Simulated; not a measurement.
The system is ThSi2.

```
Th Si
1.0
     3.98500    0.00000    0.00000
    -1.99250    3.45111    0.00000
     0.00000    0.00000    4.22000
Th Si
1 2
Direct
  0.00000 0.00000 0.00000
  0.66667 0.33333 0.50000
  0.33333 0.66667 0.50000
```

Base run:

* Program: an electronic-structure code
* Functional: LDA
* Potentials or basis: all-electron LAPW, scalar-relativistic
* Cutoff: 212 eV (chosen from the basis error)
* Basis error allowed: 0.002 eV/atom
* k mesh: 8 × 8 × 6
* Occupations: fermi-dirac, width 0.05 eV
* Spin: no spin polarisation

Its results: pressure 1.5 GPa.

The run is repeated on the same cell with these changes: functional from LDA to r2SCAN. What comes out?

Pressure 6.8 GPa.

Run times: two timed runs behind this (inputs of 3 atoms) needed 6.3 s of wall time each, on 4 threads of AMD EPYC 7R43 (Zen 3). The hosts were shared with other jobs. The program was a development build.
